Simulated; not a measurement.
The calculation used an electronic-structure code, DFT PBE, scalar-relativistic, plane waves, PAW. Settings: cutoff 420 eV, Γ-centred meshes spaced at most about 0.3 Å⁻¹ (2π included), Gaussian smearing. Spin is collinear in cells that carry moments; the others ran without spin or lost their moments.

These are static total energies at zero pressure.

Two forms of RuF4 were relaxed alike.

1. (no moments)

```
CELL_PARAMETERS angstrom
3.39528 0.00000 0.00000
0.00000 3.39528 0.00000
0.00000 0.00000 5.83767
ATOMIC_POSITIONS crystal
Ru 0.00000 0.00000 0.00000
F 0.50000 0.00000 0.19663
F 0.00000 0.50000 0.80337
F 0.50000 0.00000 0.80337
F 0.00000 0.50000 0.19663
```

2. (parallel moments up to 1.0 μB)

```
CELL_PARAMETERS angstrom
3.36221 -4.01469 0.00000
3.36221 4.01469 0.00000
0.00000 0.00000 3.15187
ATOMIC_POSITIONS crystal
Ru 0.00000 0.00000 0.00000
F 0.81257 0.81257 0.50000
F 0.18743 0.18743 0.50000
F 0.76955 0.23045 0.00000
F 0.23045 0.76955 0.00000
```

Problem. Which would you expect to be lower, and how large is the difference?

Solution. Cell 2 is lower, by 180 meV/atom. Cell 1 has space group P4/mmm (No. 123), 13.5 Å³/atom and a gap of 0.45 eV on its mesh; cell 2 has space group Cmmm (No. 65), 17.0 Å³/atom and a gap of 0.96 eV. Counting F atoms around Ru (those within 1.25 times the shortest such distance or 1.15 times the sum of covalent radii, 1.27 where that leaves under three; a plus sign parts nearer from farther groups), cell 1 has Ru 8 and cell 2 has Ru 2+4. Their magnetic states differ too, which can make part of the margin. Both come from invented guesses. Shaken at random and relaxed again, cell 1 came back. Shaken at random and relaxed again, cell 2 came back. The lowest form computed isn't among them: it has space group P2_1/c (No. 14), 15.4 Å³/atom, is reached from a Materials Project cell and lies 24 meV/atom below the best shown.

Weakly bound directions are ill-defined at this level, which has no dispersion term (P4/mmm, Cmmm), and this can change margins and order among such cells. Kohn–Sham gaps at this level usually fall short of measured ones. The magnetic state reached may not be the lowest. Some structure types and database cells were kept out of the candidates from the start, so a known form may be missing.
